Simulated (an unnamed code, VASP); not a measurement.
AlAu: VASP beside the unnamed code

```
Al Au
1.0
     3.22394    0.00000    0.00000
     0.00000    3.22394    0.00000
     0.00000    0.00000    3.22394
Al Au
1 1
Direct
  0.00000 0.00000 0.00000
  0.50000 0.50000 0.50000
```

The cell comes from a database or a generator and needn't be the stable form of this composition.

Alike in both runs: task single point; functional PBE; k mesh 7 × 7 × 7; occupations fermi-dirac, width 0.1 eV; no spin polarisation.

```csv
,VASP,unnamed code
version,VASP 6.6.1,unnamed code
potentials or method,"VASP PAW PBE potentials, release 64 (Al, Au)","plane waves, PAW"
plane-wave cutoff (eV),520,490
valence electrons in the cell,14,22
```

```tsv
	VASP	unnamed code	unnamed code less VASP
pressure (GPa)	-1.2	-1.0	+0.20
```

The functional is the same, so the differences come from potentials, cutoffs and numerics. The two sets of potentials don't hold the same shells in valence.

Spin-orbit coupling is left out, which matters for the levels of Au.
